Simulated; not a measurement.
# Te2Mo: freezing in a mode

Aim: for Te2Mo, trace the energy along mode 7.

Computed with an electronic-structure code (DFT PBEsol, scalar-relativistic, plane waves, PAW, unless a step's input says otherwise).

1 further run of the same task is left out (set aside as unsound or not needed).

**Experimental background.**

Refinement of the X-ray pair distribution function of a ground, Te-flux-grown powder at 300 K gives a = 3.5186 Å and c = 13.9631 Å [11]. The smallest, indirect gap was measured in three ways on crystals grown by chemical vapour transport: 0.83 ± 0.05 eV from the threshold voltages of ionic-liquid-gated flakes at 270 K, 0.88 ± 0.05 eV from the extrapolated optical absorption edge at room temperature, and 0.96 ± 0.02 eV from tunnelling band onsets at 77 K [3]. The errors stand for band tails, the unknown energy of the phonon involved and sample-to-sample scatter, respectively [3]. Cooling widens the gap, which may explain part of the higher tunnelling value. Ellipsometry on exfoliated multilayers places the A exciton at 1.062 eV [10]; this is a bound state, so it lies below the direct quasiparticle gap. At 1550 nm the refractive index is about 4.84 in-plane and 3.3 out-of-plane [10], the latter being harder to determine by this technique. Photoemission from bulk-like flakes at 30–40 K gives a valence-band splitting at K of 252 meV, larger than in the monolayer and bilayer [8]. The splitting contains both spin-orbit and interlayer coupling, so a scalar-relativistic calculation is no match for it. The hole mass fitted at K along Γ–K is 1.56 m₀, about 2.5 times the value calculated in the same paper [8]; it depends on the fit range and should be used with caution.

Room-temperature Raman spectra of commercial crystals show E₂g² at 26.9, E₁g at 119.6 (edge plane only), A₁g at 173.3 and E₂g¹ at 234.0 cm⁻¹ with 632.8 nm excitation [1]. With 488 nm excitation, A₁g is at 174.47 cm⁻¹ and the high-frequency in-plane mode, there labelled E₂g², at 235.80 cm⁻¹ [2]; the two sets thus differ by 1–2 cm⁻¹. Bands at 143.3, 183.4, 201.7 and 207.4 cm⁻¹ are assigned to second-order processes at M [1] and are not zone-centre frequencies. The silent bulk modes B₂g (40.3 cm⁻¹), E₂u (117.2 cm⁻¹) and B₁u (168.9 cm⁻¹) are derived from a force-constant fit to N-layer Raman data [4]. The infrared-active E₁u mode appears at 235 cm⁻¹ in absorption spectra taken under pressure [5]. Resistivity indicates metallization at 15 GPa [6]. Muon spin rotation finds a local field that saturates at 200 mT at low temperature, read as long-range magnetic order below about 40 K [11]. A later study concludes that the host has no intrinsic magnetic order and that the signal comes from a magnetic muonium state [7]; on that reading the field does not describe the undisturbed crystal. In a few-layer film on sapphire with Te:Mo = 1.91, the Mo 3d₅/₂ and 3d₃/₂ binding energies are 227.8 and 230.9 eV, and those of Te 3d₅/₂ and 3d₃/₂ are 572.4 and 582.8 eV [9]. The separation of the two 3d₅/₂ levels, 344.7 eV [9], does not depend on the energy reference and is the safer quantity to compare.

Sources

[1] "Polarization analysis of first- and second-order Raman scattering from MoTe$_2$ single crystal" (2016, arXiv:1612.06218)
[2] "MBE growth of 2H-MoTe2 and 1T'-MoTe2 on 3D substrates" (2017, arXiv:1705.00651)
[3] "Surface transport and band gap structure of exfoliated 2H-MoTe$_2$ crystals" (2014, arXiv:1407.1219)
[4] "Unified description of the optical phonon modes in $N$-layer MoTe$_2$" (2015, arXiv:1509.02823)
[5] "Broadband infrared study of pressure-tunable Fano resonance and metallization transition in 2H-MoTe2" (2022, doi:10.1038/s41598-022-22089-0)
[6] "Superconductivity in Weyl Semimetal Candidate MoTe2" (2015, arXiv:1508.03502)
[7] "Hydrogen-impurity induced unconventional magnetism in semiconducting molybdenum ditelluride" (2022, arXiv:2206.03051)
[8] "Direct Measurement of the Electronic Structure and band gap nature of atomic-layer-thick 2H-MoTe2" (2020, arXiv:2001.05894)
[9] "Structural and Electrical Properties of MoTe$_2$ and MoSe$_2$ Grown by Molecular Beam Epitaxy" (2016, arXiv:1603.02656)
[10] "Optical Constants of Several Multilayer Transition Metal Dichalcogenides Measured by Spectroscopic Ellipsometry in the 300–1700 nm Range: High Index, Anisotropy, and Hyperbolicity" (2022, doi:10.1021/acsphotonics.2c00433)
[11] "Magnetism in Semiconducting Molybdenum Dichalcogenides" (2017, arXiv:1711.05392)

The runs below aren't set against these values.

## 1. Starting point

Symmetry: P6_3/mmc, No. 194, hexagonal system. The conventional cell has a = 3.494 Å, b = 3.494 Å, c = 14.009 Å, α = 90.00°, β = 90.00°, γ = 120.00°. Around Te (site symmetry 3m) lie 3 Mo at 2.71 Å. Mo (site symmetry -6m2) has 6 Te at 2.71 Å as nearest neighbours.

Structure file:

```xyz
6
Lattice="3.4940 0.0000 0.0000 -1.7470 3.0259 0.0000 0.0000 0.0000 14.0085" Properties=species:S:1:pos:R:3 pbc="T T T"
Te    0.0000    2.0173    8.7011
Te    1.7470    1.0086    1.6968
Te    0.0000    2.0173   12.3117
Te    1.7470    1.0086    5.3074
Mo    0.0000    2.0173    3.5021
Mo    1.7470    1.0086   10.5064
```

It is the result of an earlier relaxation at this level (volume 24.68 Å³/atom; gap on the mesh: 0.77 eV).

## 2. Zero of energy

The reference gives a free energy of -37402.7172 eV, pressure 0.00 GPa, largest force 0.000 eV/Å and gap on the mesh 0.77 eV. It was computed beforehand with the settings of the runs below.

## 3. The scan: freezing in a mode

Mode 7 of the phonon run on this cell, counted from the lowest, is frozen in: each atom moves by x times its row below, so x is the largest displacement.

```
atom      ux      uy     uz
 Te1  -0.707  -0.707  0.000
 Te2   0.707   0.707  0.000
 Te3   0.707   0.707  0.000
 Te4  -0.707  -0.707  0.000
 Mo5   0.000   0.000  0.000
 Mo6   0.000   0.000  0.000
```

## 4. x = -0.300 Å

Input file input.yaml:

```yaml
crystal:
  lattice:
    - [3.4939942427, 0.0, 0.0]
    - [-1.7469971213, 3.0258877748, 0.0]
    - [0.0, 0.0, 14.0085389608]
  atoms:
    - { symbol: Te, position: [0.4290995248, 0.7367723844, 0.6211281373] }
    - { symbol: Te, position: [0.5709004752, 0.2632276156, 0.1211281373] }
    - { symbol: Te, position: [0.2375671419, 0.5965609489, 0.8788718627] }
    - { symbol: Te, position: [0.7624328581, 0.4034390511, 0.3788718627] }
    - { symbol: Mo, position: [0.3333333333, 0.6666666667, 0.25] }
    - { symbol: Mo, position: [0.6666666667, 0.3333333333, 0.75] }
basis:
  ecutwfc: 420
kpoints:
  mp_grid: { grid: [12, 12, 2] }
hamiltonian:
  xc: pbesol
scf:
  occupations: { method: gaussian, width: 0.05 }
output:
  forces: true
  stress: true
  eigenvalues: true
```

The run is started by

```bash
dft run input.yaml --threads 2 --pin off --max-ram 5120MiB --backend cpu --events-out ev --progress --plain --runs-dir out
```

Log, cut to the lines that bear on the results:

```text
Warning: RAYON_NUM_THREADS=2 ignored (pool sized by the plan → 2); use --threads N
[...]
Pseudopotentials: kind: paw
Pseudopotential: Te, paw, valence charge 16, recommended cutoff 420 eV (normal), Te.paw
Pseudopotential: Mo, paw, valence charge 14, recommended cutoff 420 eV (normal), Mo.paw
Functional definition: PBEsol
[...]
Crystal: 6 atoms, lattice volume = 148.104 Å³
Basis set: ecut = 420 eV, 2849 PW (Γ), exchange–correlation on 48×48×192 points (8 copies of the dense FFT grid, shifted against one another)
Bands: 56, of which v1, the nominal top of the filled ones, is band 46 counted from 1 (45 counted from 0)
Symmetry: 2 space group operations
Space group: P21 (ITA 4), of the structure as read, at distance tolerance 5.3e-5 Å
k-points: 148 of 288
[...]
SCF iter   1: F=—  HF=-37401.563673 eV  |F-HF|=—  |Δ(HF+E_count)|=         —  Δρ=6.07e-3  dr2=3.94e-2  ethr=1.77e-3  ⟨swp⟩=7.7  Hψ=32644  notcnv=0  defer=11
[...]
SCF iter   7: F=-37401.562508 eV  HF=-37401.562508 eV  |F-HF|=2.88e-8  |Δ(HF+E_count)|=   6.24e-7  Δρ=5.56e-6  dr2=6.89e-8  ethr=1.09e-10  ⟨swp⟩=7.5  Hψ=32454  notcnv=0
[...]
SCF converged after 7 iterations
Free energy (F): -37401.562508 eV
[...]
E sigma→0 (E₀):  -37401.562508 eV
Fermi energy:    12.936392 eV
[...]
--- Forces (eV/Å), atoms counted from 1 ---
  atom   1  Te    -0.88554762    -1.34700162    -0.64942286
  atom   2  Te     0.88554762     1.34700162    -0.64942286
  atom   3  Te     1.81245526     1.34835746     0.86598709
  atom   4  Te    -1.81245526    -1.34835746     0.86598709
  atom   5  Mo     0.93486433     0.00141743    -0.21656556
  atom   6  Mo    -0.93486433    -0.00141743    -0.21656556
[...]
--- Stress (GPa, compression-positive) ---
        1.359157      -0.062470       0.000000
       -0.062470       1.289548       0.000000
        0.000000       0.000000       5.825916
  P = ⅓ Tr σ = 2.8249 GPa (28.249 kbar)
--- Band table (eV; the first three rows and the last of 148) ---
[...]
```

It took 95 s on 2 threads of Intel Xeon at 2.50GHz (Skylake/Cascade Lake), shared host; peak memory 1 GiB.

## 5. x = 0.225 Å

Input file input.yaml:

```yaml
crystal:
  lattice:
    - [3.4939942427, 0.0, 0.0]
    - [-1.7469971213, 3.0258877748, 0.0]
    - [0.0, 0.0, 14.0085389608]
  atoms:
    - { symbol: Te, position: [0.2615086898, 0.6140873783, 0.6211281373] }
    - { symbol: Te, position: [0.7384913102, 0.3859126217, 0.1211281373] }
    - { symbol: Te, position: [0.4051579769, 0.719245955, 0.8788718627] }
    - { symbol: Te, position: [0.5948420231, 0.280754045, 0.3788718627] }
    - { symbol: Mo, position: [0.3333333333, 0.6666666667, 0.25] }
    - { symbol: Mo, position: [0.6666666667, 0.3333333333, 0.75] }
basis:
  ecutwfc: 420
kpoints:
  mp_grid: { grid: [12, 12, 2] }
hamiltonian:
  xc: pbesol
scf:
  occupations: { method: gaussian, width: 0.05 }
output:
  forces: true
  stress: true
  eigenvalues: true
```

The run is started by

```bash
dft run input.yaml --threads 2 --pin off --max-ram 5120MiB --backend cpu --events-out ev --progress --plain --runs-dir out
```

Log, cut to the lines that bear on the results:

```text
[...]
SCF converged after 8 iterations
Free energy (F): -37402.065175 eV
[...]
E sigma→0 (E₀):  -37402.065175 eV
Fermi energy:    12.906651 eV
[...]
--- Forces (eV/Å), atoms counted from 1 ---
  atom   1  Te     1.28167956     1.01973308    -0.47212088
  atom   2  Te    -1.28167956    -1.01973308    -0.47212088
  atom   3  Te    -0.75796977    -1.01928846     0.38061134
  atom   4  Te     0.75796977     1.01928846     0.38061134
  atom   5  Mo     0.52798498     0.00046404     0.09150972
  atom   6  Mo    -0.52798498    -0.00046404     0.09150972
[...]
--- Stress (GPa, compression-positive) ---
        0.766908      -0.029233       0.000000
       -0.029233       0.744693       0.000000
        0.000000       0.000000       3.281350
  P = ⅓ Tr σ = 1.5977 GPa (15.977 kbar)
--- Band table (eV; the first three rows and the last of 148) ---
[...]
```

It took 1.7 min on 2 threads of Intel Xeon at 2.50GHz (Skylake/Cascade Lake), shared host; peak memory 1 GiB.

## 6. Point x = -0.150 Å

Input file input.yaml:

```yaml
crystal:
  lattice:
    - [3.4939942427, 0.0, 0.0]
    - [-1.7469971213, 3.0258877748, 0.0]
    - [0.0, 0.0, 14.0085389608]
  atoms:
    - { symbol: Te, position: [0.381216429, 0.7017195256, 0.6211281373] }
    - { symbol: Te, position: [0.618783571, 0.2982804744, 0.1211281373] }
    - { symbol: Te, position: [0.2854502376, 0.6316138078, 0.8788718627] }
    - { symbol: Te, position: [0.7145497624, 0.3683861922, 0.3788718627] }
    - { symbol: Mo, position: [0.3333333333, 0.6666666667, 0.25] }
    - { symbol: Mo, position: [0.6666666667, 0.3333333333, 0.75] }
basis:
  ecutwfc: 420
kpoints:
  mp_grid: { grid: [12, 12, 2] }
hamiltonian:
  xc: pbesol
scf:
  occupations: { method: gaussian, width: 0.05 }
output:
  forces: true
  stress: true
  eigenvalues: true
```

The run is started by

```bash
dft run input.yaml --threads 2 --pin off --max-ram 5120MiB --backend cpu --events-out ev --progress --plain --runs-dir out
```

Log, cut to the lines that bear on the results:

```text
Warning: RAYON_NUM_THREADS=2 ignored (pool sized by the plan → 2); use --threads N
[...]
[... 4 set-up lines as earlier in the session ...]
[...]
Crystal: 6 atoms, lattice volume = 148.104 Å³
Basis set: ecut = 420 eV, 2849 PW (Γ), exchange–correlation on 48×48×192 points (8 copies of the dense FFT grid, shifted against one another)
Bands: 56, of which v1, the nominal top of the filled ones, is band 46 counted from 1 (45 counted from 0)
[... 2 set-up lines as earlier in the session ...]
k-points: 148 of 288
[...]
SCF iter   1: F=—  HF=-37402.425232 eV  |F-HF|=—  |Δ(HF+E_count)|=         —  Δρ=5.67e-3  dr2=3.56e-2  ethr=1.77e-3  ⟨swp⟩=7.7  Hψ=32594  notcnv=0  defer=9
[...]
SCF iter   8: F=-37402.426655 eV  HF=-37402.426655 eV  |F-HF|=1.96e-10  |Δ(HF+E_count)|=   4.10e-8  Δρ=1.43e-6  dr2=3.32e-9  ethr=1.09e-10  ⟨swp⟩=9.3  Hψ=30390  notcnv=0
[...]
SCF converged after 8 iterations
Free energy (F): -37402.426655 eV
[...]
E sigma→0 (E₀):  -37402.426655 eV
Fermi energy:    12.876537 eV
[...]
--- Forces (eV/Å), atoms counted from 1 ---
  atom   1  Te    -0.56667011    -0.68332931    -0.17609745
  atom   2  Te     0.56667011     0.68332931    -0.17609745
  atom   3  Te     0.80016123     0.68341869     0.20324283
  atom   4  Te    -0.80016123    -0.68341869     0.20324283
  atom   5  Mo     0.23532461     0.00009345    -0.02714535
  atom   6  Mo    -0.23532461    -0.00009345    -0.02714535
[...]
--- Stress (GPa, compression-positive) ---
        0.342807      -0.010966       0.000000
       -0.010966       0.338391       0.000000
        0.000000       0.000000       1.461384
  P = ⅓ Tr σ = 0.7142 GPa (7.142 kbar)
--- Band table (eV; the first three rows and the last of 148) ---
[...]
```

Run time: 98 s. Hardware: 2 threads of Intel Xeon at 2.50GHz (Skylake/Cascade Lake), shared host; peak memory 1 GiB.

## 7. Point x = 0.075 Å

Input file input.yaml:

```yaml
crystal:
  lattice:
    - [3.4939942427, 0.0, 0.0]
    - [-1.7469971213, 3.0258877748, 0.0]
    - [0.0, 0.0, 14.0085389608]
  atoms:
    - { symbol: Te, position: [0.3093917855, 0.6491402372, 0.6211281373] }
    - { symbol: Te, position: [0.6906082145, 0.3508597628, 0.1211281373] }
    - { symbol: Te, position: [0.3572748812, 0.6841930961, 0.8788718627] }
    - { symbol: Te, position: [0.6427251188, 0.3158069039, 0.3788718627] }
    - { symbol: Mo, position: [0.3333333333, 0.6666666667, 0.25] }
    - { symbol: Mo, position: [0.6666666667, 0.3333333333, 0.75] }
basis:
  ecutwfc: 420
kpoints:
  mp_grid: { grid: [12, 12, 2] }
hamiltonian:
  xc: pbesol
scf:
  occupations: { method: gaussian, width: 0.05 }
output:
  forces: true
  stress: true
  eigenvalues: true
```

The run is started by

```bash
dft run input.yaml --threads 2 --pin off --max-ram 5120MiB --backend cpu --events-out ev --progress --plain --runs-dir out
```

Log, cut to the lines that bear on the results:

```text
Warning: RAYON_NUM_THREADS=2 ignored (pool sized by the plan → 2); use --threads N
[...]
[... 4 set-up lines as earlier in the session ...]
[...]
Crystal: 6 atoms, lattice volume = 148.104 Å³
Basis set: ecut = 420 eV, 2849 PW (Γ), exchange–correlation on 48×48×192 points (8 copies of the dense FFT grid, shifted against one another)
Bands: 56, of which v1, the nominal top of the filled ones, is band 46 counted from 1 (45 counted from 0)
[... 2 set-up lines as earlier in the session ...]
k-points: 148 of 288
[...]
SCF iter   1: F=—  HF=-37402.642359 eV  |F-HF|=—  |Δ(HF+E_count)|=         —  Δρ=5.57e-3  dr2=3.55e-2  ethr=1.77e-3  ⟨swp⟩=7.7  Hψ=32568  notcnv=0  defer=6
[...]
SCF iter   8: F=-37402.644433 eV  HF=-37402.644433 eV  |F-HF|=1.53e-10  |Δ(HF+E_count)|=   3.34e-8  Δρ=1.20e-6  dr2=2.49e-9  ethr=1.09e-10  ⟨swp⟩=9.2  Hψ=30270  notcnv=0
[...]
SCF converged after 8 iterations
Free energy (F): -37402.644433 eV
[...]
E sigma→0 (E₀):  -37402.644433 eV
Fermi energy:    12.863820 eV
[...]
--- Forces (eV/Å), atoms counted from 1 ---
  atom   1  Te     0.37194494     0.34270531    -0.04940457
  atom   2  Te    -0.37194494    -0.34270531    -0.04940457
  atom   3  Te    -0.31346276    -0.34269974     0.04600894
  atom   4  Te     0.31346276     0.34269974     0.04600894
  atom   5  Mo     0.05892995     0.00000589     0.00339567
  atom   6  Mo    -0.05892995    -0.00000589     0.00339567
[...]
--- Stress (GPa, compression-positive) ---
        0.087923      -0.002421       0.000000
       -0.002421       0.087646       0.000000
        0.000000       0.000000       0.368896
  P = ⅓ Tr σ = 0.1815 GPa (1.815 kbar)
--- Band table (eV; the first three rows and the last of 148) ---
[...]
```

Run time: 99 s. Hardware: 2 threads of Intel Xeon at 2.50GHz (Skylake/Cascade Lake), shared host; peak memory 1 GiB.

## 8. All points together

Collected from the runs (energy zero: the undisturbed cell):

```csv
x (Å),ΔE (meV/cell),force along the mode (eV/Å),pressure (GPa),gap on the mesh (eV)
-0.300,1154.7,7.627,2.8,0.50
-0.150,290.5,3.866,0.7,0.72
0.000,0.0,0.000,0.0,0.77
0.075,72.7,-1.939,0.2,0.76
0.225,652.0,-5.768,1.6,0.61
```

## 9. Summary of results

```
                                          quantity     value
                   harmonic wavenumber of the mode  117 cm⁻¹
the same from the force at an amplitude of 0.075 Å  117 cm⁻¹
```

**Reading.** The force at the smallest amplitude gives 117 cm⁻¹ against 117 cm⁻¹ from the phonon run, so the curve is close to a parabola there. No sampled point lies below the undisturbed cell. The gap on the mesh stays between 0.50 and 0.77 eV. These runs have no spin-orbit coupling; with Te it would split and shift bands. Layers here are held mostly by dispersion, which this level lacks, so their spacing and the stiffness across them are unreliable there.
